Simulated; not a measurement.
The cell is COD entry 1537628, as deposited and not checked against the literature; nothing was relaxed.

A run of the program printed the following.

```
Pt: output.efg is read without spin–orbit coupling, which moves field gradients at and beside such atoms by some per cent and up to a factor of two; PAW files take it under magnetization.noncollinear and magnetization.spin_orbit
Engine: dft
Pseudopotentials: kind: paw
Pseudopotential: Sc, paw, valence charge 11, recommended cutoff 420 eV (normal)
Pseudopotential: Pt, paw, valence charge 18, recommended cutoff 420 eV (normal)
Functional definition: PBE
  parameter kappa = 0.804
  parameter beta = 0.06672455060314922
  exchange = pbe_x(kappa = kappa, mu = beta*pi^2/3)
  correlation = pbe_c(beta = beta)
Crystal: 2 atoms, lattice volume = 34.966 Å³
Basis set: ecut = 420 eV, 691 PW (Γ), exchange–correlation on 48×48×48 points (8 copies of the dense FFT grid, shifted against one another)
Bands: 19, of which v1, the nominal top of the filled ones, is band 15 counted from 1 (14 counted from 0)
Symmetry: 48 space group operations
Space group: Pm-3m (ITA 221), of the structure as read, at distance tolerance 3.3e-5 Å
k-points: 56 of 1331
Non-local potential: Sc, projectors of the file, l = 0: 3, l = 1: 2, l = 2: 3, l = 3: 1
Non-local potential: Pt, projectors of the file, l = 0: 3, l = 1: 2, l = 2: 2, l = 3: 1
PAW form: soft (Blöchl's): semilocal exchange-correlation on the pseudo side does not see the compensation charge
PAW one-centre angular grid: Sc, 590 points (default); XC on 64 Gauss nodes
PAW one-centre angular grid: Pt, 590 points (default); XC on 64 Gauss nodes
Initial density: superposition of atomic densities (neutral atoms: chi_scale 0, normalization atom), corrected by the library's trained network
Initial wavefunctions: pseudopotential atomic-orbital guess
Functional: x = pbe(κ = 0.804, μ = 0.2195149727645171), c = pbe(β = 0.06672455060314922)
SCF iter   1: F=—  HF=-14661.265719 eV  |F-HF|=—  |Δ(HF+E_count)|=         —  Δρ=4.06e-3  dr2=7.64e-3  ethr=1.77e-3  ⟨swp⟩=4.1  Hψ=4149  notcnv=0
preconditioner: auto → none  [metal: Δε(μ)=0.095 eV  Ē_g=5.583 eV  σ=0.080 eV  W_gap=0.27  n_scr=6 (ndim 8)  ℏωp=22.6 eV  f_vac=0.000  D(μ)=0.83/eV (n_scr^D=6)  sad-step TF]
SCF iter   2: F=—  HF=-14661.265679 eV  |F-HF|=—  |Δ(HF+E_count)|=   4.08e-5  Δρ=2.38e-3  dr2=2.74e-3  ethr=2.64e-5  ⟨swp⟩=1.8  Hψ=1603  notcnv=0
SCF iter   3: F=—  HF=-14661.265277 eV  |F-HF|=—  |Δ(HF+E_count)|=   4.01e-4  Δρ=3.06e-4  dr2=4.75e-5  ethr=9.43e-6  ⟨swp⟩=2.0  Hψ=1259  notcnv=0
SCF iter   4: F=—  HF=-14661.265257 eV  |F-HF|=—  |Δ(HF+E_count)|=   1.99e-5  Δρ=6.41e-5  dr2=9.98e-7  ethr=1.64e-7  ⟨swp⟩=2.0  Hψ=1385  notcnv=0
iter 5 did not close the SCF: its close was put off for the readings that it lacked (scf_convergence_deferred on its scf_iter line)
SCF iter   5: F=-14661.265257 eV  HF=-14661.265257 eV  |F-HF|=7.43e-9  |Δ(HF+E_count)|=   9.07e-8  Δρ=6.75e-6  dr2=1.09e-8  ethr=3.44e-9  ⟨swp⟩=2.5  Hψ=1708  notcnv=0
SCF iter   6: F=-14661.265257 eV  HF=-14661.265257 eV  |F-HF|=1.24e-10  |Δ(HF+E_count)|=   1.54e-9  Δρ=9.62e-7  dr2=2.02e-10  ethr=3.77e-11  ⟨swp⟩=1.4  Hψ=3220  notcnv=0
SCF 1 converged in 6 iterations: F = -14661.265257 eV  dr2 = 2.02e-10
  greatest PAW one-centre occupation: 1.000 electrons in one spin orbital (limit 2), on the Pt atom at site 1 (counted from 0), in its partial waves of l = 0
NSCF: frozen V_eff on 57 k-points
SCF converged after 6 iterations
Free energy (F): -14661.265257 eV
Harris-Foulkes:  -14661.265257 eV  (|F-HF|=1.24e-10)
Internal energy: -14661.245985 eV  (E = F + TS)
E sigma→0 (E₀):  -14661.255621 eV
Entropy (-TS):   -0.019272 eV (-9.636 meV/atom)
Fermi energy:    17.220845 eV
--- Per-component energies (eV) ---
  E_band       = -332.166615
  E_kinetic    = 902.252839
  E_local      = -2499.025998  (includes V_loc(G=0)·N_el)
  E_nonlocal   = 280.252284
  E_hartree    = 912.379553
  E_xc         = -368.546170
  E_vxc        = -435.170813  (∫ρ·V_xc dr)
  E_paw        = -10409.384112  (= ΣΔE_a)
  E_vpaw       = -405.234275  (= ΣTr[D̂ρ^β])
  E_aug_tail   = 0.000193  (compensation charges beyond the density's cutoff)
  E_ewald      = -3479.174575
  E_smearing   = -0.019272  (= −TS)
  E_closure    = -0.000000  (closes the sum)
  Σ components = -14661.265257   (vs F -14661.265257, Δ=0.00e0)
--- Forces (eV/Å), atoms counted from 1 ---
  atom   1  Sc     0.00000000    -0.00000000    -0.00000000
  atom   2  Pt    -0.00000000     0.00000000     0.00000000
  max |Σ_I F_I| component: 7.36e-30 eV/Å
--- Stress (GPa, compression-positive) ---
        4.311672      -0.000000       0.000000
       -0.000000       4.311672       0.000000
        0.000000       0.000000       4.311672
  P = ⅓ Tr σ = 4.3117 GPa (43.117 kbar)
--- PAW observables at the nuclei: V_zz in 10²¹ V/m², potentials from the cell's mean, atoms counted from 1 ---
  atom   1  Sc V_zz =    -0.000000   η = 0.0000   by run symmetry: forbidden
            electrostatic potential = -2378.350585 V   contact ρ = 48560.799226 e/Å³
  atom   2  Pt V_zz =    +0.000000   η = 0.0000   by run symmetry: forbidden
            electrostatic potential = -16119.920821 V   contact ρ = 12084744.774955 e/Å³
--- Band table (eV; the first three rows and the last of 56) ---
  k-point 0: bands = ["-81.4275", "-35.6365", "-35.6365", "-35.6365", "-32.6216", "-11.1464", "-11.1464", "-11.1464", "9.1099", "11.9782", "11.9782", "14.3656", "14.3656", "14.3656", "18.6804", "18.6804", "20.6676", "20.6676", "20.6676"]
  k-point 1: bands = ["-81.4274", "-35.6401", "-35.6363", "-35.6363", "-32.6191", "-11.1659", "-11.1456", "-11.1456", "9.2611", "12.0322", "12.0740", "14.3317", "14.3317", "14.3942", "18.5660", "18.7071", "20.3563", "20.3563", "20.6103"]
  k-point 2: bands = ["-81.4272", "-35.6494", "-35.6356", "-35.6356", "-32.6126", "-11.2179", "-11.1432", "-11.1432", "9.6954", "12.1852", "12.3452", "14.2430", "14.2430", "14.4734", "18.2538", "18.7065", "19.7272", "19.7272", "20.4550"]
  k-point 55: bands = ["-81.4250", "-35.6663", "-35.6662", "-35.6662", "-32.5621", "-11.3250", "-11.3250", "-11.3242", "12.8294", "12.8896", "12.8896", "15.2476", "15.2476", "15.5704", "16.2677", "16.2677", "20.6639", "20.8242", "20.8242"]
--- Löwdin populations: 2 sites ---
  site symbol       q [e]
     0     Sc     10.7053
     1     Pt     18.0519
  spilling = 0.008371 (of n_electrons = 29.000000)
--- Bader charges: 2 sites ---
  site symbol  charge [e]  shift [e]
     0     Sc      1.5841     0.0002
     1     Pt     -1.5841     0.0002
  estimated error of the sums over rays = 2.2e-4 e
```

The cell and starting positions:

```
CELL_PARAMETERS angstrom
3.27000 0.00000 0.00000
0.00000 3.27000 0.00000
0.00000 0.00000 3.27000
ATOMIC_POSITIONS crystal
Sc 0.50000 0.50000 0.50000
Pt 0.00000 0.00000 0.00000
```

Parts of the input that the log doesn't repeat:

```yaml
  band_path:
    path:
      - [0.0, 0.0, 0.0]
      - [0.0, 0.5, 0.0]
      - [0.5, 0.5, 0.0]
      - [0.0, 0.0, 0.0]
      - [0.5, 0.5, 0.5]
      - [0.0, 0.5, 0.0]
      - [0.5, 0.5, 0.5]
      - [0.5, 0.5, 0.0]
    npoints: 8
output:
  forces: true
  stress: true
  eigenvalues: true
  efg: { contact_densities: true }
  populations: true
  bader: true
  dos: { projected: true, de: 0.2, e_range: [-14, 8] }
```

Write the input that produced this log.


```yaml
crystal:
  lattice:
    - [3.27, 0.0, 0.0]
    - [0.0, 3.27, 0.0]
    - [0.0, 0.0, 3.27]
  atoms:
    - { symbol: Sc, position: [0.5, 0.5, 0.5] }
    - { symbol: Pt, position: [0.0, 0.0, 0.0] }
kpoints:
  mp_grid: { grid: [11, 11, 11] }
  band_path:
    path:
      - [0.0, 0.0, 0.0]
      - [0.0, 0.5, 0.0]
      - [0.5, 0.5, 0.0]
      - [0.0, 0.0, 0.0]
      - [0.5, 0.5, 0.5]
      - [0.0, 0.5, 0.0]
      - [0.5, 0.5, 0.5]
      - [0.5, 0.5, 0.0]
    npoints: 8
scf:
  occupations: { method: fermi_dirac, width: 0.08 }
hamiltonian:
  xc: pbe
  pseudopotentials: { kind: paw }
output:
  forces: true
  stress: true
  eigenvalues: true
  efg: { contact_densities: true }
  populations: true
  bader: true
  dos: { projected: true, de: 0.2, e_range: [-14, 8] }
```
This is the input that was run; digits and keys that the log doesn't show could differ in an equivalent one.

Timing: the run behind this (2 atoms in its input) took 12 s on one thread (processor not recorded). The program was a development build.
